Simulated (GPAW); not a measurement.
# Te2Pd (C2/m) in GPAW: single point with PBE

Aim: the single point of Te2Pd with PBE.

Program: GPAW 26.7.0. These are calculated values, not measurements. Logs are shortened: lines on timing, memory, paths and dates and some standing lists are left out, and cuts for length are marked. The log counts tension as positive stress, the text compression.

**1. The cell of the first run**

Symmetry: C2/m, No. 12, monoclinic system. The conventional cell has a = 6.977 Å, b = 4.109 Å, c = 5.118 Å, α = 90.00°, β = 90.00°, γ = 90.00°. Te (site symmetry m) is surrounded by 3 Pd at 2.65 to 2.69 Å. Pd (site symmetry 2/m) has 6 Te at 2.65 to 2.69 Å as nearest neighbours.

**2. Single point, PBE (strain = 0.02)**

File run.py:

```python
from ase.dft.bandgap import bandgap
from ase.io import read, write
from ase.units import GPa
from gpaw import GPAW, PW

atoms = read('POSCAR')

calc = GPAW(mode=PW(600),
            xc='PBE',
            kpts={'size': (8, 8, 5), 'gamma': True},
            occupations={'name': 'fermi-dirac', 'width': 0.05},
            nbands=26,
            convergence={'density': 1e-05, 'energy': 1e-05},
            maxiter=150,
            txt='gpaw.txt')
atoms.calc = calc
energy = atoms.get_potential_energy()
forces = atoms.get_forces()
stress = atoms.get_stress()
calc.write('gs.gpw')
write('result.traj', atoms)
print(f'Energy: {energy:.6f} eV')
print('Forces (eV/A):')
print(forces.round(4))
print('Stress (GPa):', (stress / GPa).round(3))
print('Fermi level:', round(calc.get_fermi_level(), 4), 'eV')
print(f'Gap: {bandgap(calc)[0]:.4f} eV, direct: {bandgap(calc, direct=True)[0]:.4f} eV')
```

File POSCAR:

```
Te2Pd
1.0
    4.1085599082      0.0000000000      0.0000000000
   -2.0542799490      3.4883502500      0.0000000000
    0.0000000000      0.0000000000      5.1180000600
Te Pd
2 1
Direct
    0.3333333333      0.6666666667      0.2500000000
    0.6666666667      0.3333333333      0.7500000000
    0.0000000000      0.0000000000      0.0000000000
```

Potentials or basis: GPAW PAW data sets (gpaw-data 1.2.1), pw.

The run is started by

```
$ OMP_NUM_THREADS=1 python run.py
```

gpaw.txt:

```text
__  _  _
 | _ |_)|_||  |
 |__||  | ||/\| - 26.7.0

Input parameters:
  mode=PW(ecut=600.0),
  convergence={'density': 1e-05, 'energy': 1e-05},
  kpts=MonkhorstPack(size=(8, 8, 5), gamma=True),
  maxiter=150,
  nbands=26,
  occupations=Occupations(name='fermi-dirac', width=0.05),
  xc=XC(name='PBE')

Diagonalizing LCAO Hamiltonian
Converting LCAO to pw mode

             Te

         Te

       Pd

Atoms  # Å, Bohr magnetons
|   | symbol |        x |        y |        z |    initial magnetic moments |
|---|--------|----------|----------|----------|-----------------------------|
| 0 |     Te | 0.000000 | 2.325567 | 1.279500 | ( 0.0000,  0.0000,  0.0000) |
| 1 |     Te | 2.054280 | 1.162783 | 3.838500 | ( 0.0000,  0.0000,  0.0000) |
| 2 |     Pd | 0.000000 | 0.000000 | 0.000000 | ( 0.0000,  0.0000,  0.0000) |

Unit cell  # Å
| periodic |         x |        y |        z |  lengths |     angles |
|----------|-----------|----------|----------|----------|------------|
|      yes |  4.108560 | 0.000000 | 0.000000 | 4.108560 |  90.000000 |
|      yes | -2.054280 | 3.488350 | 0.000000 | 4.048290 |  90.000000 |
|      yes |  0.000000 | 0.000000 | 5.118000 | 5.118000 | 120.493715 |

Number of symmetries: 2
Symmetry operations  # r_c * U_cc + t_c -> r_c
|   | kind |            matrix            |
|---|------|------------------------------|
| 0 |  E   |  1, 0, 0,  0, 1, 0,  0, 0, 1 |
| 1 |  i   | -1, 0, 0,  0,-1, 0,  0, 0,-1 |

BZ-sampling:
  Number of BZ points: 320
  Number of IBZ points: 162

  Monkhorst-Pack size: [8, 8, 5]
  Monkhorst-Pack shift: [0.0625, 0.0625, 0.0]

K-points  # in reciprocal-cell coordinates
|     |                                coordinates |     weight |
|-----|--------------------------------------------|------------|
|   0 | (  0.00000000,   0.00000000,   0.00000000) | 0.00312500 |
|   1 | (  0.00000000,   0.00000000,   0.20000000) | 0.00625000 |
|   2 | (  0.00000000,   0.00000000,   0.40000000) | 0.00625000 |
|   3 | (  0.00000000,   0.12500000,  -0.40000000) | 0.00625000 |
|   4 | (  0.00000000,   0.12500000,  -0.20000000) | 0.00625000 |
|   5 | (  0.00000000,   0.12500000,   0.00000000) | 0.00625000 |
|   6 | (  0.00000000,   0.12500000,   0.20000000) | 0.00625000 |
|   7 | (  0.00000000,   0.12500000,   0.40000000) | 0.00625000 |
|   8 | (  0.00000000,   0.25000000,  -0.40000000) | 0.00625000 |
|   9 | (  0.00000000,   0.25000000,  -0.20000000) | 0.00625000 |
| ... |                                            |            |
| 161 | (  0.50000000,   0.50000000,   0.40000000) | 0.00625000 |

Plane wave coefficients: 2474
Cutoff: 600.0 eV

Spin-components: 1 (collinear spins)
Bands:           26
Projectors:      16
Spin-degeneracy: 2
Datatype:        complex128

Parallelization:
  kpt:    1
  domain: 1
  band:   1

Density:
  Valence electrons: 28.0
  Components: 1
  Grid points: [24 24 30]
  Charge: 0.0  # |e|

Potential:
  Grid points: [24 24 30]

species:
  Te:
    name:    Tellurium
    Z:       52.0
    valence: 6
    core:    46
    charge:  0.0  # [|e|]
    compensation charges:
      type: gauss
      rc: 0.36  # [Å]
      lmax: 2
    cutoffs:
      filter: 2.09  # [Å]
      core: 3.17  # [Å]
    projectors
    | kind |    occ | energy [eV] | rcut [Å] |
    |------|--------|-------------|----------|
    |   5s |  2.000 |     -15.089 |    1.180 |
    |   5p |  4.000 |      -5.955 |    1.196 |
    |    s |        |      12.123 |    1.180 |
    |    p |        |      21.256 |    1.196 |
    |    d |        |       0.000 |    1.238 |

    Using partial waves for Te as LCAO basis

  Pd:
    name:    Palladium
    Z:       46.0
    valence: 16
    core:    30
    charge:  0.0  # [|e|]
    compensation charges:
      type: gauss
      rc: 0.38  # [Å]
      lmax: 2
    cutoffs:
      filter: 2.38  # [Å]
      core: 2.28  # [Å]
    projectors
    | kind |    occ | energy [eV] | rcut [Å] |
    |------|--------|-------------|----------|
    |   5s |  0.000 |      -3.315 |    1.228 |
    |   4p |  6.000 |     -51.209 |    1.360 |
    |   5p |  0.000 |      -0.314 |    1.360 |
    |   4d | 10.000 |      -4.047 |    1.228 |
    |    s |        |      23.896 |    1.228 |
    |    d |        |      23.165 |    1.228 |

    Using partial waves for Pd as LCAO basis

Reference energy: -506808.857586  # eV

eigensolver:
  PPCG
  Converge bands: occupied
  niter=2

density mixing:
  MSR1-Mixer
  Pratt-step length: 0.05
  Maximum mixing coefficient: 0.75
  Old densities: 10
  SVD Regularization: 0.005
  Good broyden scale: 1.0
  Trust region scale: 1.0
  Backstep threshold: 4.0
  History deletion threshold: 6.0
  Fourier metric: weight=20.0, sigma=0.015

occupation numbers:
  Fermi-Dirac:
    width: 0.0500  # eV

poisson solver:
  ecut: 4800.0  # eV

xc functional:
  name: PBE with 2 nearest neighbor stencil

convergence criteria:
- Maximum integral of absolute [dens]ity change: 1e-05 electrons / valence electron
- Maximum [total energy] change in last 3 cyles: 1e-05 eV / valence electron
- Maximum integral of absolute [eigenst]ate change: 4e-08 eV^2 / valence electron
maximum number of iterations: 150

SCF iterations
|iter     | |      energy | eigst |  dens |
|---------|-|-------------|-------|-------|
|iter:   1| |  -14.363181 | +0.40 |       |
|iter:   2| |  -12.638766 | -1.39 | -0.85 |
|iter:   3| |  -11.291592 | -1.03 | -1.01 |
|iter:   4| |  -11.249070 | -2.52 | -1.46 |
|iter:   5| |  -11.218777 | -2.73 | -1.63 |
|iter:   6| |  -11.217286 | -4.05 | -2.26 |
|iter:   7| |  -11.217196 | -4.89 | -2.77 |
|iter:   8| |  -11.217200c| -5.90 | -3.44 |
|iter:   9| |  -11.217201c| -7.02 | -4.05 |
|iter:  10| |  -11.217201c| -7.96c| -4.56 |
|iter:  11| |  -11.217201c| -8.21c| -5.29c|

Converged in 11 steps
Energy contributions relative to reference atoms: (reference = -506808.857586)

Energy contributions:
  Kinetic:          12.446712
  Coulomb:         -15.829130
  Zero:              0.089627
  External:          0.000000
  Xc:               -7.916973
  Entropy:          -0.014875
  Spinorbit:         0.000000
  ----------------------------
  Free energy:     -11.224638
  Extrapolated:    -11.217201

dipole moment: (-6.119515, -10.391481, -15.246061)  # |e|*Ang

Fermi level: 8.011
Eigenvalues  # (at kpt = [0.000, 0.000, 0.000])
| band index |      eig [eV] | occ [0-2] |
|------------|---------------|-----------|
|          0 |       -43.158 |     2.000 |
|        ... |               |           |
|          5 |         1.876 |     2.000 |
|          6 |         2.624 |     2.000 |
|          7 |         2.631 |     2.000 |
|          8 |         4.392 |     2.000 |
|          9 |         4.428 |     2.000 |
|         10 |         5.666 |     2.000 |
[... 8 lines left out ...]
|         19 |        14.442 |     0.000 |
|         20 |        17.520 |     0.000 |
|        ... |               |           |
|         25 |        18.553 |     0.000 |

No gap
No difference between direct/indirect transitions

Forces  # eV/Ang
|        x |        y |        z |
|----------|----------|----------|
| -0.00000 |  0.07793 |  0.77263 |  # Te   0
|  0.00000 | -0.07793 | -0.77263 |  # Te   1
|  0.00000 |  0.00000 |  0.00000 |  # Pd   2

Stress tensor  # eV/Ang^3
|         x |         y |         z |
|-----------|-----------|-----------|
| -0.023786 |  0.000000 |  0.000000 |
|  0.000000 | -0.036333 | -0.003975 |
|  0.000000 | -0.003975 | -0.026712 |

# Writing to gs.gpw (mode='')
```

Wall time 3 min (1 thread of Arm Neoverse V2, shared host); peak memory 0.4 GiB.

Results:

- Free energy: -11.2246 eV
- Pressure: 4.6 GPa
- Largest force: 0.777 eV/Å
- Band gap on the k mesh: none (metal or under the smearing width)

Forces on the atoms (eV/Å):
```
Te   0.000  0.078  0.773
Te   0.000 -0.078 -0.773
Pd   0.000  0.000  0.000
```

Stress tensor (GPa, compression positive):
```
3.81 0.00 0.00
0.00 5.82 0.64
0.00 0.64 4.28
```

Caveat: the density grid can change from cell to cell, which puts small steps into energies and stress. Spin-orbit coupling is left out, which matters for the levels of Te.
